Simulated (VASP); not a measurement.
The system is AlGaN2.

```
Al Ga N
1.0
     3.14088    0.00000    0.00000
     0.00000    3.14088    0.00000
     0.00000    0.00000    4.42384
Al Ga N
1 1 2
Direct
  0.50000 0.50000 0.50000
  0.00000 0.00000 0.00000
  0.50000 0.00000 0.73826
  0.00000 0.50000 0.26174
```

The cell comes from a database or a generator and needn't be the stable form of this composition.

```yaml
Program: VASP 6.6.1
Task: relaxation of cell and atoms
Functional: PBE
Potentials_or_basis: VASP PAW PBE potentials, release 64 (Al, Ga_d, N)
Cutoff: 600 eV
k_mesh: 8 × 8 × 6
Occupations: gaussian, width 0.02 eV
Spin: no spin polarisation
```

At the start: pressure 4.8 GPa; volume 10.91 Å³/atom.

Problem. Where does the relaxation end?

Solution. Over 7 steps the energy falls by 4.1 meV/atom and the volume is 11.19 Å³/atom (+2.5 %); space group P-4m2 (No. 115, to 0.05 Å).

The path:
| step | energy change (eV) | largest force (eV/Å) | pressure (GPa) | volume (Å³) |
| --- | --- | --- | --- | --- |
| 1 | 0.0000 | 0.0187 | 4.83 | 43.64 |
| 2 | -0.0043 | 0.0051 | -5.05 | 45.75 |
| 3 | -0.0164 | 0.0106 | -0.24 | 44.81 |
| 4 | -0.0164 | 0.0118 | 0.03 | 44.76 |
| 5 | -0.0164 | 0.0113 | -0.09 | 44.78 |
| 6 | -0.0164 | 0.0006 | 0.08 | 44.74 |
| 7 | -0.0164 | 0.0025 | -0.01 | 44.75 |

Final structure:
```
Al Ga N
1.0
     3.16725    0.00000    0.00000
     0.00000    3.16725    0.00000
     0.00000    0.00000    4.46106
Al Ga N
1 1 2
Direct
  0.50000 0.50000 0.50000
  0.00000 0.00000 0.00000
  0.50000 0.00000 0.73807
  0.00000 0.50000 0.26193
```

Run time: the PBE cell relaxation behind this (4 atoms in its input) needed 1.9 min of wall time on one MPI rank of AMD EPYC 9R45 (Zen 5). Command: `mpirun -np 1 vasp_std > vasp.out`. The host was shared with other jobs.
